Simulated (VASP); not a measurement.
# MoS₂: a run that fails (band structure)

MoS₂, sheet, 3 atoms in the cell. r2SCAN, spin-orbit coupling; PAW potentials S, Mo_sv (PBE set).

INCAR:
```
SYSTEM = MoS2
METAGGA  = R2SCAN         ! meta-GGA
LSORBIT  = .True.         ! spin-orbit coupling
MAGMOM   = 0 0 0 0 0 0 0 0 0 ! initial moments
LORBIT   = 11             ! projections on sites
LDIPOL   = .True.       
IDIPOL   = 3            
DIPOL    = 0.5 0.5 0.500
ISMEAR   = 0              ! smearing method
SIGMA    = 0.03           ! smearing width, eV
LWAVE    = .False.        ! write WAVECAR
LCHARG   = .False.        ! write CHGCAR
NBANDS   = 52             ! bands
PREC     = Accurate       ! precision mode
LASPH    = .True.         ! aspherical terms in the spheres
LREAL    = .False.        ! projectors in reciprocal space
ALGO     = Normal         ! electronic algorithm
EDIFF    = 1E-6           ! SCF threshold, eV
NELM     = 87             ! most SCF steps
GGA_COMPAT= .False.      
ENCUT    = 300            ! plane-wave cutoff, eV
EFERMI   = MIDGAP       
LMAXMIX  = 4              ! l up to which the mixer works
NELMDL   = -8           
LMIXTAU  = .True.       
KPAR     = 7             
```

KPOINTS:
```
Automatic mesh
0
Gamma
  7 7 1
  0 0 0
```

KPOINTS_OPT:
```
path GMKGALHA,LM,KH
12
line-mode
reciprocal
 0.0000000000  0.0000000000  0.0000000000  G
 0.5000000000  0.0000000000  0.0000000000  M

 0.5000000000  0.0000000000  0.0000000000  M
 0.3333333333 -0.3333333333  0.0000000000  K

 0.3333333333 -0.3333333333  0.0000000000  K
 0.0000000000  0.0000000000  0.0000000000  G

 0.0000000000  0.0000000000  0.0000000000  G
 0.0000000000  0.0000000000 -0.5000000000  A

 0.0000000000  0.0000000000 -0.5000000000  A
 0.5000000000  0.0000000000 -0.5000000000  L

 0.5000000000  0.0000000000 -0.5000000000  L
 0.3333333333 -0.3333333333 -0.5000000000  H

 0.3333333333 -0.3333333333 -0.5000000000  H
 0.0000000000  0.0000000000 -0.5000000000  A

 0.5000000000  0.0000000000 -0.5000000000  L
 0.5000000000  0.0000000000  0.0000000000  M

 0.3333333333 -0.3333333333  0.0000000000  K
 0.3333333333 -0.3333333333 -0.5000000000  H
```

POSCAR:
```
MoS2
1.0
    3.1599999999      0.0000000000      0.0000000000
    1.5800000000      2.7366402759      0.0000000000
    0.0000000000      0.0000000000     19.0811500000
S Mo
2 1
Direct
    0.0000000000      0.0000000000      0.4192619418
    0.0000000000      0.0000000000      0.5807380582
    0.6666666667      0.6666666667      0.5001611538
```

Commands:
```
cat potpaw_PBE.64/S/POTCAR potpaw_PBE.64/Mo_sv/POTCAR > POTCAR
mpirun -np 8 vasp_ncl > vasp.out
```

VASP's last message:
```
M_divide: can not subdivide 8 nodes by 7
```

## What went wrong?

Cause: k-point groups that do not divide the ranks. KPAR splits the MPI ranks into groups of one size, so it has to divide their number.

Changes that mend it:
```
- KPAR = 7
+ KPAR = 8
```

The faulty run was also given a lower NELM, to keep it short.
